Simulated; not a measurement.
**FeAgO2 under changes of volume**

One of the cells (12.391 Å³/atom); the others are scaled copies at fixed shape and fractional positions:

```xyz
4
Lattice="1.5195 0.8773 6.1967 -1.5195 0.8773 6.1967 0.0000 -1.7546 6.1967" Properties=species:S:1:pos:R:3 pbc="T T T"
Ag    0.0000    0.0000    0.0000
Fe    0.0000    0.0000    9.2950
O     0.0000    0.0000   16.5228
O     0.0000    0.0000    2.0672
```

| Property | Result |
| --- | --- |
| Program | unnamed code |
| Functional | LDA |
| Potentials or basis | built-in PAW |
| Cutoff | 420 eV (not typed: the program's choice for these potentials) |
| k mesh | 10 × 10 × 10 |
| Occupations | fermi-dirac, width 0.02 eV |
| Spin | collinear spin, ferromagnetic start |
| Starting moments | [0.0, 3.0, 0.0, 0.0] μB |
| Hubbard terms | Ag d U = 5.3 eV, Fe d U = 4.5 eV |

```csv
volume (Å³/atom),energy over the lowest point (meV/atom),pressure (GPa),gap on the mesh (eV),largest force (eV/Å)
11.648,9.66,7.0,1.02,0.202
11.896,1.93,3.1,1.08,0.288
12.144,0.00,-0.5,1.12,0.368
12.391,3.29,-3.7,1.13,0.443
12.639,?,?,?,?
12.887,23.21,-9.0,1.13,0.578
13.135,38.89,-11.2,1.12,0.638
```

Question: What does the run at 12.639 Å³/atom give?

Answer: Energy over the lowest point 11.19 meV/atom; pressure -6.5 GPa; gap on the mesh 1.13 eV; largest force 0.513 eV/Å.

Worked out: A Birch-Murnaghan fit of order 3 (a polynomial in V^(-2/3)) to the other rows has its minimum at 12.11 Å³/atom with B0 = V·E''(V) = 167 GPa and B' = 4.7 at fixed shape and positions, which overstates the stiffness. It gives 11.19 meV/atom at 12.639 Å³/atom, against the run's 11.19, and -dE/dV = -6.5 GPa, against -6.5. A parabola through the other rows of the gap, of slope 0.00335 eV per unit of ln V there, gives 1.14 eV, against the run's 1.13.

Energies are extrapolated to zero smearing.

Caveats: the magnetic or orbital state may not be the lowest; a cell with one magnetic atom can't hold antiferromagnetic order, which such compounds often take; the PAW data sets come from PBE, with cores solved anew for the run's functional, which leaves a small shift of forces and pressure.

A mesh can miss the band edges. Spin-orbit coupling on Ag is left out.

Timing: 7 timed runs behind this (LDA+U single point; inputs of 4 atoms) took 20 to 24 s of wall time each (median 22 s), on 2 threads of Arm Neoverse V1. Launch command: `dft run input.yaml --threads 2 --pin off --max-ram 5632MiB --backend cpu --events-out ev --progress --plain --runs-dir out`. The hosts were shared with other jobs. The program was a development build.
